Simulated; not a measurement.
Zone-centre phonons of AlGa3N4 at 6 GPa: input and output

Computed with DFT PBEsol, scalar-relativistic, plane waves, PAW.

Launched with:
```bash
dft run input.yaml --threads 2 --pin off --max-ram 6144MiB --backend cpu --events-out ev --progress --plain --runs-dir out
```

Input (bare energies are in eV):
```yaml
crystal:
  lattice:
    - [4.4239671855, 0.0, 0.0]
    - [0.0, 4.4239671855, 0.0]
    - [0.0, 0.0, 4.4239671855]
  atoms:
    - { symbol: Al, position: [0.0, 0.0, 0.0] }
    - { symbol: Ga, position: [0.5, 0.5, 0.0] }
    - { symbol: Ga, position: [0.5, 0.0, 0.5] }
    - { symbol: Ga, position: [0.0, 0.5, 0.5] }
    - { symbol: "N", position: [0.755064704, 0.755064704, 0.244935296] }
    - { symbol: "N", position: [0.755064704, 0.244935296, 0.755064704] }
    - { symbol: "N", position: [0.244935296, 0.755064704, 0.755064704] }
    - { symbol: "N", position: [0.244935296, 0.244935296, 0.244935296] }
basis:
  ecutwfc: 420
kpoints:
  mp_grid: { grid: [6, 6, 6] }
hamiltonian:
  xc: pbesol
scf:
  occupations: { method: fixed }
output:
  eigenvalues: true
phonons:
  method: dfpt
  dielectric: true
  rigid_motions: translations
  eigenvectors: true
```

The end of the output:
```
--- Phonons (Γ-DFPT): 4 representative perturbations + reference, on 112 of 216 k-points (Σ response iterations 13) ---
  k mesh reduced under 1 symmetry operation, with k and −k counted as one. Each operation leaves every solved perturbation unchanged. A smaller set is not considered because the run solves the response ...
  ASR residual: 1.268e-4 → 0.000e0 eV/Å²; symmetrization residual: 4.033e-6 eV/Å²
  ASR residual per site (eV/Å²): 1.27e-4 5.39e-5 5.39e-5 5.39e-5 5.49e-5 5.49e-5 5.49e-5 5.49e-5
  Γ frequencies (cm⁻¹): 0.00 0.00 0.00 188.52 188.52 188.52 233.30 233.30 233.30 420.29 420.29 420.29 582.85 582.85 582.85 621.18 621.18 621.18 681.43 681.43 681.43 696.88 696.88 716.35
  ε∞ (high-frequency dielectric tensor):
        5.445323     0.000000    -0.000000
        0.000000     5.445323    -0.000000
       -0.000000    -0.000000     5.445323
  ε⁰ (static dielectric tensor: ions relaxed, cell fixed):
        9.513906     0.000000     0.000000
        0.000000     9.513906     0.000000
        0.000000     0.000000     9.513906
  ε⁰ − ε∞ (ionic part):
        4.068584     0.000000     0.000000
        0.000000     4.068584     0.000000
        0.000000     0.000000     4.068584
  softest optical mode at Γ: 188.52 cm⁻¹; the repairs (sum rule, projections) moved no ω² at Γ by more than (1.78 cm⁻¹)²
  Born effective charges Z* (e; rows j = field, columns β = displacement):
    site 0:
         2.56100    0.00000   -0.00000
        -0.00000    2.56100   -0.00000
         0.00000   -0.00000    2.56100
    site 1:
         2.58249    0.00000   -0.00000
        -0.00000    2.58249   -0.00000
         0.00000   -0.00000    2.68180
    site 2:
         2.58249    0.00000   -0.00000
        -0.00000    2.68180   -0.00000
         0.00000   -0.00000    2.58249
    site 3:
         2.68180    0.00000   -0.00000
        -0.00000    2.58249   -0.00000
         0.00000   -0.00000    2.58249
    site 4:
        -2.60195    0.05497   -0.05497
         0.05497   -2.60195   -0.05497
        -0.05497   -0.05497   -2.60195
    site 5:
        -2.60195   -0.05497    0.05497
        -0.05497   -2.60195   -0.05497
         0.05497   -0.05497   -2.60195
    site 6:
        -2.60195   -0.05497   -0.05497
        -0.05497   -2.60195    0.05497
        -0.05497    0.05497   -2.60195
    site 7:
        -2.60195    0.05497    0.05497
         0.05497   -2.60195    0.05497
         0.05497    0.05497   -2.60195
  Z* charge neutrality: 9.185e-4 e pre-enforcement
  solved inside a basis spanned on kpoints, on 6×6×6 k-points, its susceptibility summed on 10×10×10: ε∞ is read to err by 1.9e-2, Z* by 1.4e-2 e (field_mesh: kpoints solves on kpoints); Z* is corrected for ...
  optical modes at Γ without the LO–TO term, one row a degenerate level:
      ω (cm⁻¹) modes IR ((D/Å)²/amu)
        188.52      3             0.0000
        233.30      3             0.3187
        420.29      3             4.9116
        582.85      3           132.3194
        621.18      3             0.0000
        681.43      3            33.5864
        696.88      2             0.0000
        716.35      1             0.0000
  optical modes at Γ + LO–TO along q̂ = [1.0000, 0.0000, 0.0000]:
      ω (cm⁻¹) modes IR ((D/Å)²/amu)
        188.52      3             0.0000
        233.30      2             0.2125
        233.84      1             0.0299
        420.29      2             3.2744
        423.91      1             0.2764
        582.85      2            88.2129
        621.18      3             0.0000
        652.97      1             3.5772
        681.43      2            22.3909
        696.88      2             0.0000
        716.35      1             0.0000
        795.26      1            53.1619
  optical modes at Γ + LO–TO along q̂ = [0.0000, 1.0000, 0.0000]:
      ω (cm⁻¹) modes IR ((D/Å)²/amu)
        188.52      3             0.0000
        233.30      2             0.2125
        233.84      1             0.0299
        420.29      2             3.2744
        423.91      1             0.2764
        582.85      2            88.2129
        621.18      3             0.0000
        652.97      1             3.5772
        681.43      2            22.3909
        696.88      2             0.0000
        716.35      1             0.0000
        795.26      1            53.1619
  optical modes at Γ + LO–TO along q̂ = [0.0000, 0.0000, 1.0000]:
      ω (cm⁻¹) modes IR ((D/Å)²/amu)
        188.52      3             0.0000
        233.30      2             0.2125
        233.84      1             0.0299
        420.29      2             3.2744
        423.91      1             0.2764
        582.85      2            88.2129
        621.18      3             0.0000
        652.97      1             3.5772
        681.43      2            22.3909
        696.88      2             0.0000
        716.35      1             0.0000
        795.26      1            53.1619
```

Time: 110 s on 2 threads of Intel(R) Xeon(R) 6975P-C (Granite Rapids), with other jobs on the host, peak memory 1.9 GiB.

Other phases may be more stable at this pressure. The run warned that the force constants aren't converged on this k mesh, so the frequencies and all that is formed from them are rough.